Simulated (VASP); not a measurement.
A run of VASP 6.6.1 is set up as follows.

INCAR

```
ALGO     = Normal         # electronic algorithm
EDIFF    = 1E-6           # SCF threshold, eV
ENCUT    = 520            # plane-wave cutoff, eV
GGA      = RP             # functional
ISIF     = 2              # what is computed and relaxed
ISMEAR   = 0              # smearing method
LASPH    = True           # aspherical terms in the spheres
LCHARG   = True           # write CHGCAR
LELF     = True           # ELF
LREAL    = False          # projectors in reciprocal space
LVHAR    = True         
LWAVE    = False          # write WAVECAR
NELM     = 80             # most SCF steps
PREC     = Accurate       # precision mode
SIGMA    = 0.05           # smearing width, eV
```

KPOINTS

```
k-points
0
Gamma
  8 8 4
```

The input POSCAR:

```
TiTeSe
1.0
    3.6851279116      0.0000000000      0.0000000000
   -1.8425639558      3.1914143876      0.0000000000
    0.0000000000      0.0000000000      6.6347506049
Te Se Ti
1 1 1
Cartesian
    1.8425639560      1.0638047958      1.6697540171
   -0.0000000002      2.1276095918      5.1062213679
    0.0000000000      0.0000000000      6.4935325258
```

Potentials or basis: VASP PAW PBE potentials, release 54 (Te, Se, Ti_sv).

Run with:

```bash
$ cat potpaw_PBE.54/Te/POTCAR potpaw_PBE.54/Se/POTCAR potpaw_PBE.54/Ti_sv/POTCAR > POTCAR
$ mpirun -np 1 vasp_std > vasp.out
```

What does it give for the band gap on the k mesh?

None (metal or under the smearing width).

Estimate the largest force.

0.264 eV/Å.

Forces on the atoms (eV/Å):
```
Te   0.000  0.000  0.264
Se   0.000  0.000 -0.232
Ti   0.000  0.000 -0.032
```

Caveat: the PAW data sets were made with another functional, which shifts forces and pressure a little. The run has no spin-orbit coupling, so splittings on Te are missing.

Time and hardware: the RPBE single point behind this (3 atoms in its input) took 47 s (wall time) on one MPI rank of Intel Xeon Platinum 8259CL (Skylake/Cascade Lake). The host was shared with other jobs, which can slow a run.
